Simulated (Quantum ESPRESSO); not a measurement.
Runs of Quantum ESPRESSO 7.5 on MnSe. Symmetry: Fm-3m, No. 225, cubic system. The conventional cell has a = 5.469 Å, b = 5.469 Å, c = 5.469 Å, α = 90.00°, β = 90.00°, γ = 90.00°. Se (site symmetry m-3m) has 6 Mn at 2.73 Å as nearest neighbours. Mn (site symmetry m-3m) is surrounded by 6 Se at 2.73 Å. The cell is a database's computed one.

```csv
task,level,potentials or basis,cell,k mesh,cutoff (eV),smearing,form of the LDA correlation,q mesh,gap on the mesh (eV),pressure (GPa),moment (μB)
single point,PBEsol,GBRV 1.5 PBEsol,as given,8 × 8 × 8,612,fermi-dirac 0.05 eV,-,-,none,-6.2,4.70
phonons,PBEsol,GBRV 1.5 PBEsol,relaxed,8 × 8 × 8,612,cold 0.272 eV,-,-,none,0.0,4.52
phonons,LDA,JTH 2.0 LDA,relaxed,8 × 8 × 8,490,cold 0.136 eV,PW92,-,none,-,(a)
band structure,PBEsol,PseudoDojo 0.4.1 SR PBEsol standard,as given,8 × 8 × 8,1306,fermi-dirac 0.05 eV,-,-,none,(c),4.72
phonons,PBEsol,GBRV 1.5 PBEsol,relaxed,8 × 8 × 8,612,methfessel-paxton 0.136 eV,-,-,none,0.0,4.58
phonons,LDA,JTH 2.0 LDA,relaxed,7 × 7 × 7,490,cold 0.136 eV,PW92,-,none,-,(b)
band structure,LDA,PseudoDojo 0.4.1 SR LDA standard,as given,8 × 8 × 8,1306,fermi-dirac 0.05 eV,PW92,-,none,-9.0,4.66
phonon dispersion,LDA,JTH 2.0 LDA,relaxed,6 × 6 × 6,490,gaussian 0.136 eV,PW92,2 × 2 × 2,none,-,4.17
```

Alike in all rows: spin collinear, ferromagnetic start.

Fill in the values left out.

(a) 3.94; (b) 4.03; (c) -5.9.

Caveats: a cell with one magnetic atom can't hold antiferromagnetic order, which such compounds often take; semilocal functionals often make such compounds metallic where correlation or magnetic order opens a gap, which also shifts bond lengths; the mesh is thin for the phonons of a metal (some runs); the cutoff lies well under what these potentials need, so the values aren't converged (some runs); the cutoff is low for these files, which shifts pressure and relaxed volume (some runs); some modes are imaginary (some runs).

A k mesh can miss the band edges, and the runs leave out spin-orbit coupling on Se.

A gap of «none» marks a metal or a gap under the smearing width.

Not every run made on this cell is shown here.

Cost: 8 timed runs behind this needed 21 s to 14 min of wall time each (median 8 min), on 1 to 2 threads or MPI ranks of various Arm Neoverse and Intel Xeon processors. For example: PBEsol single point (2 atoms), 21 s on 2 MPI ranks; PBEsol band structure (2 atoms), 2.6 min on one thread; LDA band structure (2 atoms), 3.7 min on one thread; PBEsol phonon run (2 runs), 7.2 to 9.7 min each on one thread; LDA phonon run (2 runs), 8.7 to 12 min each on one thread. Each time covers all that its run computed. The hosts were shared, so the times are rough.
